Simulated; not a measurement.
Rb₃ZnH₅: a ladder of calculations

Cell of run 1: a Materials Project structure (computed, not necessarily an observed phase), taken as it stands.

Space group I4/mcm (No. 140); a = 7.8448, c = 11.6103 Å.

```csv
site,Wyckoff,site symmetry,x,y,z
Rb1,8h,m.2m,0.6798,0.1798,0.0000
Rb5,4a,422,0.0000,0.0000,0.2500
Zn,4b,-42m,0.5000,0.0000,0.2500
H9,16l,..m,0.6200,0.1200,0.3341
H17,4c,4/m..,0.0000,0.0000,0.5000
```

One atom of each set is listed; the run and its k-mesh use a cell of 18 atoms with edges of 8.03, 8.03, 8.03 Å.

All runs are DFT with the program (plane waves and PAW, scalar-relativistic unless spin–orbit coupling is named, Γ-centred meshes, Fermi–Dirac smearing where given) in this cell.

Run 1: PBE, atoms as given; 420 eV, 5×5×5 k-points, smearing 0.02 eV.
Run 2: r2SCAN, atoms as given; 500 eV, 5×5×5 k-points, smearing 0.02 eV.
Run 3: PBE with spin–orbit coupling, atoms as given; 420 eV, 5×5×5 k-points, smearing 0.02 eV.

| run | Rb1 V_zz (η) | Rb5 V_zz (η) | Zn V_zz (η) | H9 V_zz (η) |
| --- | --- | --- | --- | --- |
| 1 | -3.07 (0.02) | -3.29 (0.00) | -0.84 (0.00) | 0.73 (0.02) |
| 2 | -3.21 (0.06) | -3.48 (0.00) | -0.83 (0.00) | 0.72 (0.01) |
| 3 | ? | ? | ? | ? |

V_zz in 10²¹ V/m²; 4 of the 5 sets of like atoms are followed.

Question: Estimate the row of run 3.

Answer: Rb1: -3.08 (0.02); Rb5: -3.29 (0.00); Zn: -0.84 (0.00); H9: 0.73 (0.02). It lies nearest to run 1, from whose tensors on these sites it differs by 0.00 at most (largest principal value of the difference). Taken one at a time, the functional (r2SCAN with its higher cutoff) moves the tensors on these sites by up to 0.18 (largest principal value of the change, on Rb5), spin–orbit coupling by 0.00.

With these PAW files V_zz is typically within 2 to 3 % of all-electron values, but misses above 10 % occur on Zn.

Cost: 3 timed runs behind this (inputs of 18 atoms) needed 38 s to 5.5 min of wall time each, on one thread of Arm Neoverse V1. Launch command: `dft run input.yaml --threads 1 --pin off --max-ram 2560MiB --backend cpu --events-out ev --progress --plain --runs-dir out`. The hosts were shared, so the times are rough. The program was a development build.
